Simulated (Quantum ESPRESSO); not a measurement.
# SnAu (P1) in Quantum ESPRESSO: reference runs

Reference runs on SnAu: the cell as given.

Program: Quantum ESPRESSO 7.5. These are calculated values, not measurements. Logs are shortened: lines on timing, memory, paths and dates and some standing lists are left out, and cuts for length are marked.

### 1 The structure

The typed cell holds 4 atoms: a = 4.530 Å, b = 4.225 Å, c = 5.320 Å, α = 88.59°, β = 92.89°, γ = 119.45°.

### 2 Single point, PBE

pw.in

```
&CONTROL
  calculation = 'scf'
  prefix = 'pwscf'
  outdir = './tmp'
  pseudo_dir = './pseudo'
  tprnfor = .true.
  tstress = .true.
  disk_io = 'nowf'
/
&SYSTEM
  ibrav = 0
  nat = 4
  ntyp = 2
  ecutwfc = 60
  ecutrho = 480
  nbnd = 44
  occupations = 'smearing'
  smearing = 'fd'
  degauss = 0.00367493
/
&ELECTRONS
  conv_thr = 8d-10
  electron_maxstep = 120
  mixing_beta = 0.5
/
ATOMIC_SPECIES
Sn   118.7100 Sn_pbe_v1.uspp.F.UPF
Au   196.9666 Au_ONCV_PBE-1.0.oncvpsp.upf
CELL_PARAMETERS angstrom
   4.5274080300    0.1117908000   -0.1095656100
  -2.1668903400    3.6268610400    0.0509233900
  -0.1399920900   -0.0056940400    5.3179274500
ATOMIC_POSITIONS crystal
Sn     0.3289120900    0.6627826700    0.2496860700
Sn     0.6654478200    0.3375124400    0.7473369600
Au     0.0027731800    0.0020719400    0.0030912400
Au     0.0028669100    0.9976329500    0.4998857300
K_POINTS automatic
7 7 5 0 0 0
```

Potentials or basis: SSSP 1.3 efficiency PBE.

Started as:

```
$ OMP_NUM_THREADS=1 pw.x -in pw.in > pw.out
```

pw.out:

```text
This program is part of the open-source Quantum ESPRESSO suite
     for quantum simulation of materials; please cite
[... 6 lines left out ...]
     --------------------
     sticks:   dense  smooth     PW     G-vecs:    dense   smooth      PW
     Sum        2263    1135    339               106065    37503    6089

     Using Slab Decomposition

     bravais-lattice index     =            0
     lattice parameter (alat)  =       8.5607  a.u.
     unit-cell volume          =     597.5893 (a.u.)^3
     number of atoms/cell      =            4
     number of atomic types    =            2
     number of electrons       =        66.00
     number of Kohn-Sham states=           44
     kinetic-energy cutoff     =      60.0000  Ry
     charge density cutoff     =     480.0000  Ry
     scf convergence threshold =      8.0E-10
     mixing beta               =       0.5000
     number of iterations used =            8  plain     mixing
     Exchange-correlation= PBE
                           (   1   4   3   4   0   0   0)

     celldm(1)=   8.560673  celldm(2)=   0.000000  celldm(3)=   0.000000
     celldm(4)=   0.000000  celldm(5)=   0.000000  celldm(6)=   0.000000

     crystal axes: (cart. coord. in units of alat)
               a(1) = (   0.999403   0.024677  -0.024186 )
               a(2) = (  -0.478330   0.800612   0.011241 )
               a(3) = (  -0.030903  -0.001257   1.173906 )

     reciprocal axes: (cart. coord. in units 2 pi/alat)
               b(1) = (  0.986694  0.589133  0.026605 )
               b(2) = ( -0.030381  1.230887  0.000518 )
               b(3) = (  0.020620  0.000351  0.852400 )

     PseudoPot. # 1 for Sn read from file:
     Sn_pbe_v1.uspp.F.UPF
     Pseudo is Ultrasoft + core correction, Zval = 14.0
     Generated by new atomic code, or converted to UPF format
     Using radial grid of  891 points,  6 beta functions with:
                l(1) =   0
                l(2) =   0
                l(3) =   1
                l(4) =   1
                l(5) =   2
                l(6) =   2
     Q(r) pseudized with  6 coefficients,  rinner =    1.200   1.200   1.200
                                                       1.200   1.200

     PseudoPot. # 2 for Au read from file:
     Au_ONCV_PBE-1.0.oncvpsp.upf
     Pseudo is Norm-conserving, Zval = 19.0
     Generated using ONCVPSP code by D. R. Hamann
     Using radial grid of 1278 points,  8 beta functions with:
                l(1) =   0
                l(2) =   0
                l(3) =   1
                l(4) =   1
                l(5) =   2
                l(6) =   2
                l(7) =   3
                l(8) =   3

     atomic species   valence    mass     pseudopotential
     Sn               14.00   118.71000     Sn( 1.00)
     Au               19.00   196.96660     Au( 1.00)

     No symmetry found

   Cartesian axes

     site n.     atom                  positions (alat units)
         1        Sn     tau(   1) = (   0.0039707   0.5384343   0.2926033  )
         2        Sn     tau(   2) = (   0.4805134   0.2856984   0.8650029  )
         3        Au     tau(   3) = (   0.0016849   0.0017234   0.0035850  )
         4        Au     tau(   4) = (  -0.4897806   0.7981589   0.5979640  )

     number of k points=   123  Fermi-Dirac smearing, width (Ry)=  0.0037

     Number of k-points >= 100: set verbosity='high' to print them.

     Dense  grid:   106065 G-vectors     FFT dimensions: (  60,  60,  72)

     Smooth grid:    37503 G-vectors     FFT dimensions: (  45,  40,  50)

     Initial potential from superposition of free atoms

     starting charge      63.9997, renormalised to      66.0000
     Starting wfcs are   38 randomized atomic wfcs +    6 random wfcs

     Self-consistent Calculation

     iteration #  1     ecut=    60.00 Ry     beta= 0.50
     Davidson diagonalization with overlap
     ethr =  1.00E-02,  avg # of iterations =  5.4

     total energy              =    -875.13871385 Ry
     estimated scf accuracy    <       2.00262565 Ry

     iteration #  2     ecut=    60.00 Ry     beta= 0.50
     Davidson diagonalization with overlap
     ethr =  3.03E-03,  avg # of iterations =  2.0

     total energy              =    -875.72456150 Ry
     estimated scf accuracy    <       0.72966918 Ry

     iteration #  3     ecut=    60.00 Ry     beta= 0.50
     Davidson diagonalization with overlap
     ethr =  1.11E-03,  avg # of iterations =  2.0

     total energy              =    -875.85896280 Ry
     estimated scf accuracy    <       0.00324711 Ry

     iteration #  4     ecut=    60.00 Ry     beta= 0.50
     Davidson diagonalization with overlap
     ethr =  4.92E-06,  avg # of iterations =  7.4

     total energy              =    -875.85944435 Ry
     estimated scf accuracy    <       0.00072210 Ry

     iteration #  5     ecut=    60.00 Ry     beta= 0.50
     Davidson diagonalization with overlap
     ethr =  1.09E-06,  avg # of iterations =  2.0

     total energy              =    -875.85952380 Ry
     estimated scf accuracy    <       0.00008289 Ry

     iteration #  6     ecut=    60.00 Ry     beta= 0.50
     Davidson diagonalization with overlap
     ethr =  1.26E-07,  avg # of iterations =  2.0

     total energy              =    -875.85953211 Ry
     estimated scf accuracy    <       0.00001583 Ry

     iteration #  7     ecut=    60.00 Ry     beta= 0.50
     Davidson diagonalization with overlap
     ethr =  2.40E-08,  avg # of iterations =  2.0

     total energy              =    -875.85953557 Ry
     estimated scf accuracy    <       0.00000192 Ry

     iteration #  8     ecut=    60.00 Ry     beta= 0.50
     Davidson diagonalization with overlap
     ethr =  2.91E-09,  avg # of iterations =  2.0

     total energy              =    -875.85953571 Ry
     estimated scf accuracy    <       0.00000065 Ry

     iteration #  9     ecut=    60.00 Ry     beta= 0.50
     Davidson diagonalization with overlap
     ethr =  9.91E-10,  avg # of iterations =  2.0

     total energy              =    -875.85953579 Ry
     estimated scf accuracy    <       0.00000003 Ry

     iteration # 10     ecut=    60.00 Ry     beta= 0.50
     Davidson diagonalization with overlap
     ethr =  4.21E-11,  avg # of iterations =  2.1

     End of self-consistent calculation

     Number of k-points >= 100: set verbosity='high' to print the bands.

     the Fermi energy is    14.7486 ev

!    total energy              =    -875.85953580 Ry
     estimated scf accuracy    <          6.8E-10 Ry
     smearing contrib. (-TS)   =      -0.00098496 Ry
     internal energy E=F+TS    =    -875.85855083 Ry

     The total energy is F=E-TS. E is the sum of the following terms:
     one-electron contribution =    -372.65131663 Ry
     hartree contribution      =     219.57360917 Ry
     xc contribution           =    -146.03748390 Ry
     ewald contribution        =    -576.74335947 Ry

     convergence has been achieved in  10 iterations

     Forces acting on atoms (cartesian axes, Ry/au):

     atom    1 type  1   force =     0.01519098    0.01959268    0.00286666
     atom    2 type  1   force =    -0.00492808   -0.01938058    0.00169380
     atom    3 type  2   force =    -0.00530101   -0.00114598   -0.01380579
     atom    4 type  2   force =    -0.00496189    0.00093388    0.00924533

     Total force =     0.036832     Total SCF correction =     0.000169

     Computing stress (Cartesian axis) and pressure

          total   stress  (Ry/bohr**3)                   (kbar)     P=       85.11
   0.00023870  -0.00008611   0.00008935           35.11      -12.67       13.14
  -0.00008611   0.00059457  -0.00000073          -12.67       87.46       -0.11
   0.00008935  -0.00000073   0.00090236           13.14       -0.11      132.74

=------------------------------------------------------------------------------=
   JOB DONE.
=------------------------------------------------------------------------------=
```

It took 4.3 min on 1 thread of Intel Xeon 6975P-C (Granite Rapids), shared host; peak memory 0.81 GiB.

What came out:

```yaml
Free_energy: -11916.6761 eV
Pressure: 8.5 GPa
Largest_force: 0.642 eV/Å
Band_gap_on_the_k_mesh: none (metal or under the smearing width)
```

Forces on the atoms (eV/Å):
```
Sn   0.391  0.504  0.074
Sn  -0.127 -0.498  0.044
Au  -0.136 -0.029 -0.355
Au  -0.128  0.024  0.238
```

Stress tensor (GPa, compression positive):
```
 3.51 -1.27  1.31
-1.27  8.75 -0.01
 1.31 -0.01 13.27
```
